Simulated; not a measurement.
Runs of the program on SiS2. Symmetry: Ibam, No. 72, orthorhombic system. Conventional cell: a = 5.564 Å, b = 9.545 Å, c = 5.552 Å, α = 90.00°, β = 90.00°, γ = 90.00°. Around S (site symmetry m) lie 2 Si at 2.13 Å. Si (site symmetry 222) has 4 S at 2.13 Å as nearest neighbours.

```csv
task,level,cell,cutoff (eV),points for each segment of the path,gap on the mesh (eV),pressure (GPa),largest force (eV/Å)
band structure,PBEsol,as given,420,14,2.69,(b),0.18
band structure,LDA,as given,420,14,2.57,-0.9,0.02
band structure,r2SCAN,as given,500,14,3.17,(a),0.01
relaxation of cell and atoms,LDA,relaxed,420,-,2.50,0.0,-
```

Alike in all rows: potentials or basis built-in PAW; no spin polarisation; k mesh 7 × 7 × 7; smearing fermi-dirac 0.05 eV.

Problem. Fill in the values left out.

Solution. (a) 0.5; (b) 0.7.

Caveats: the PAW data sets come from PBE, with cores solved anew for the run's functional, which leaves a small shift of forces and pressure; odd divisions of the mesh miss points on the zone boundary, where band edges often lie, so the gap on the mesh can be too wide (some runs); the plane-wave basis is chosen anew once the cell has moved, so the energies of steps on either side of that aren't comparable (some runs).

A k mesh can miss the band edges.

Runs at the PBE level aren't shown here.

Wall times with 6 atoms in the input: PBEsol band structure, 45 s; LDA band structure, 58 s; r2SCAN band structure, 1.9 min; LDA cell relaxation, 2.5 min. They ran on 2 threads of Intel Xeon at 2.5 GHz (Skylake/Cascade Lake). Each time covers all that its run computed. The hosts were shared with other jobs. The program was a development build.
